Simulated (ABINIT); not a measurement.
Runs of ABINIT 10.8.3 (patched build) on TiSe2. Symmetry: P-3m1, No. 164, trigonal system. The conventional cell has a = 3.536 Å, b = 3.536 Å, c = 6.004 Å, α = 90.00°, β = 90.00°, γ = 120.00°. Se (site symmetry 3m) is surrounded by 3 Ti at 2.55 Å. Ti (site symmetry -3m) is surrounded by 6 Se at 2.55 Å. 

| task | level | potentials or basis | k mesh | cutoff (eV) | fine-grid cutoff | mesh quality | gap on the mesh (eV) | pressure (GPa) | largest force (eV/Å) |
| --- | --- | --- | --- | --- | --- | --- | --- | --- | --- |
| single point | LDA | JTH PAW LDA v2.0 | 4 × 4 × 2 | 408 | 816.342 eV | coarse | none | -4.7 | 0.15 |
| single point | PBEsol | JTH PAW PBE v2.0 | 7 × 7 × 4 | 408 | 816.342 eV | not flagged | none | (c) | 0.06 |
| band structure | PW91 | JTH PAW PBE v2.0 | 9 × 9 × 5 | 408 | 816.342 eV | not flagged | none | 1.4 | 0.07 |
| single point | PBE | JTH PAW PBE v2.0 | 12 × 12 × 6 | 408 | 816.342 eV | not flagged | none | (a) | (b) |

Alike in all rows: no spin polarisation; cell as given; smearing fermi-dirac 0.05 eV.

Problem. Estimate the missing entries.

Solution. (a) 1.5; (b) 0.08; (c) -2.2.

Caveats: some runs use coarse meshes; this functional lacks dispersion, which binds the layers, so the pressure and a relaxed spacing across them are unreliable (some runs); the PAW data sets were made with another functional, which shifts forces and pressure a little (some runs).

A k mesh can miss the band edges, and the runs leave out spin-orbit coupling on Se.

A gap of «none» marks a metal or a gap under the smearing width.

Wall time of the runs with 3 atoms in the input: LDA single point, 5.8 s; PBEsol single point, 29 s; PBE single point, 66 s; PW91 band structure, 71 s. They ran on one thread of Arm Neoverse V1. Launch command: `abinit run.abi > log 2>&1`. Each time covers all that its run computed. The hosts were shared with other jobs.
